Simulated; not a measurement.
# Sc2Al: how settings move the results

One table from this session's results is given with a row withheld; the runs are named, their logs left out.

Program: an electronic-structure code. Level of theory: DFT PBE, scalar-relativistic, plane waves, PAW for the base; runs at other levels say so in their headings and inputs. These are calculated values, not measurements.

1 further run of the same task is left out (set aside as unsound or not needed).

### The starting structure

Symmetry: P6_3/mmc, No. 194, hexagonal system. Conventional cell: a = 4.893 Å, b = 4.893 Å, c = 6.161 Å, α = 90.00°, β = 90.00°, γ = 120.00°. Sc (site symmetry -3m) has 8 Sc at 3.08 to 3.22 Å and 6 Al at 3.22 Å as nearest neighbours. Sc (site symmetry -6m2) is surrounded by 5 Al at 2.82 to 3.08 Å and 6 Sc at 3.22 Å. Al (site symmetry -6m2) has 11 Sc at 2.82 to 3.22 Å as nearest neighbours.

As a file:

```
Sc Al
1.0
     4.89261    0.00000    0.00000
    -2.44631    4.23713    0.00000
     0.00000    0.00000    6.16142
Sc Al
4 2
Direct
  0.00000 0.00000 0.00000
  0.00000 0.00000 0.50000
  0.33333 0.66667 0.75000
  0.66667 0.33333 0.25000
  0.33333 0.66667 0.25000
  0.66667 0.33333 0.75000
```

The structure comes from the Materials Project (structure only); it is used as listed.

### The base input

input.yaml

```yaml
crystal:
  lattice:
    - [4.8926114005, 0.0, 0.0]
    - [-2.4463057002, 4.2371257637, 0.0]
    - [0.0, 0.0, 6.16142057]
  atoms:
    - { symbol: Sc, position: [0.0, 0.0, 0.0] }
    - { symbol: Sc, position: [0.0, 0.0, 0.5] }
    - { symbol: Sc, position: [0.33333333, 0.66666667, 0.75] }
    - { symbol: Sc, position: [0.66666667, 0.33333333, 0.25] }
    - { symbol: Al, position: [0.33333333, 0.66666667, 0.25] }
    - { symbol: Al, position: [0.66666667, 0.33333333, 0.75] }
basis:
  ecutwfc: 420
kpoints:
  mp_grid: { grid: [12, 12, 6] }
hamiltonian:
  xc: pbe
scf:
  occupations: { method: gaussian, width: 0.1 }
output:
  forces: true
  stress: true
  eigenvalues: true
  populations: true
  write_density: true
  write_potential: true
  elf: true
  volumetric_format: npy
```

It was run beforehand and gave: -1603.3914 eV/atom at zero smearing, pressure 0.17 GPa, largest force 0.000 eV/Å, no gap on the mesh, in 6 SCF cycles and 23 s.

The first run:

input.yaml

```yaml
crystal:
  lattice:
    - [4.8926114005, 0.0, 0.0]
    - [-2.4463057002, 4.2371257637, 0.0]
    - [0.0, 0.0, 6.16142057]
  atoms:
    - { symbol: Sc, position: [0.0, 0.0, 0.0] }
    - { symbol: Sc, position: [0.0, 0.0, 0.5] }
    - { symbol: Sc, position: [0.3333333333, 0.6666666667, 0.75] }
    - { symbol: Sc, position: [0.6666666667, 0.3333333333, 0.25] }
    - { symbol: Al, position: [0.3333333333, 0.6666666667, 0.25] }
    - { symbol: Al, position: [0.6666666667, 0.3333333333, 0.75] }
basis:
  ecutwfc: 420
kpoints:
  mp_grid: { grid: [12, 12, 6] }
hamiltonian:
  xc: lda
scf:
  occupations: { method: gaussian, width: 0.1 }
output:
  forces: true
  stress: true
  eigenvalues: true
relax:
  adjacent_minimum: "off"
  f_tol: 0.01
  max_steps: 60
  cell: { stress_tol: 0.05 }
```

On the command line:

```console
$ dft run input.yaml --threads 1 --pin off --max-ram 2560MiB --backend cpu --events-out ev --progress --plain --runs-dir out
```

Steps of the session up to this table: Relaxation, functional: LDA; Relaxation, functional: PBEsol; Relaxing with functional PBE; Relaxing with functional r2SCAN.

One of the session's tables, all rows but one given; the rest of the session is left out.

It belongs to the step «The sweep of the functional of a full relaxation side by side». 

```
functional  a (Å)  c (Å)  volume (Å³/atom)
       LDA  4.796  6.004             19.93
    PBEsol  4.851  6.085             20.67
       PBE  4.899  6.160             21.34
    r2SCAN      ?      ?                 ?
```

**Question.** Estimate the row for r2SCAN.

**Answer.** a (Å): 4.888; c (Å): 6.163; volume (Å³/atom): 21.26. In the column «a (Å)» it lies between PBEsol (4.851) and PBE (4.899).

Wall-clock times with 6 atoms in the input, where recorded: PBE single point, 19 s; PBE cell relaxation, 75 s; LDA cell relaxation, 93 s; PBEsol cell relaxation, 1.7 min; r2SCAN cell relaxation, 2.5 min. They ran on one thread of Arm Neoverse V1 or Arm Neoverse V2. This isn't a like-for-like benchmark. The hosts were shared with other jobs. The program was a development build.
